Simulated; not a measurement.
Input and command of a plane-wave DFT calculation:

```yaml
crystal:
  lattice:
    - [7.9972835124, 0.0, 0.0]
    - [0.0, 5.6549334027, 0.0]
    - [0.0, 0.0, 23.9979626343]
  atoms:
    - { symbol: Zn, position: [0.25, 0.5, 0.3333616325] }
    - { symbol: Zn, position: [0.75, 0.5, 0.3333616325] }
    - { symbol: Se, position: [0.5, 0.25, 0.3333616325] }
    - { symbol: Se, position: [0.0, 0.25, 0.3333616325] }
    - { symbol: Zn, position: [0.5, 0.0, 0.4166737414] }
    - { symbol: Zn, position: [0.0, 0.0, 0.4166737414] }
    - { symbol: Se, position: [0.75, 0.75, 0.4166737414] }
    - { symbol: Se, position: [0.25, 0.75, 0.4166737414] }
    - { symbol: Zn, position: [0.7517246422, 0.5050152689, 0.5038345322] }
    - { symbol: Zn, position: [0.2495611327, 0.5047462395, 0.5038130604] }
    - { symbol: Se, position: [0.0005259206, 0.2532398377, 0.4998643125] }
    - { symbol: Se, position: [0.5006569079, 0.2542913881, 0.5003245866] }
    - { symbol: Zn, position: [0.0007652966, -0.0507969034, 0.5697393672] }
    - { symbol: Zn, position: [0.5011361203, -0.0679328208, 0.5648047888] }
    - { symbol: Se, position: [0.2508251685, 0.728211433, 0.5907180282] }
    - { symbol: Se, position: [0.7509852707, 0.7277870985, 0.5908442658] }
    - { symbol: S, position: [0.0074331447, 0.2639176462, 0.6609247728] }
    - { symbol: C, position: [-0.0069367619, 0.0531356276, 0.7032046355] }
    - { symbol: S, position: [-0.020453199, -0.1584881022, 0.7443812498] }
basis:
  ecutwfc: 420
kpoints:
  mp_grid: { grid: [2, 3, 1] }
hamiltonian:
  xc: pbe
  dispersion: d3bj
scf:
  occupations: { method: gaussian, width: 0.05 }
output:
  forces: true
  eigenvalues: true
  write_density: true
  volumetric_format: npy
efield:
  axis: 3
  dipole_correction: true
  ramp_width: 0.04
```

```bash
dft run input.yaml --threads 4 --pin off --max-ram 10240MiB --backend cpu --events-out ev --progress --plain --runs-dir out
```

Processor: Arm Neoverse V2, 4 threads, on a host shared with other jobs.

How long does it run, and how much memory does it take?

About 30 s on 4 threads of Arm Neoverse V2, with other jobs on the host, peak memory 2.5 GiB. It solves 144 bands at 4 k points (the mesh reduced by the symmetry that the task leaves, which can be less than the crystal's) with about 21281 plane waves, in 9 SCF iterations.
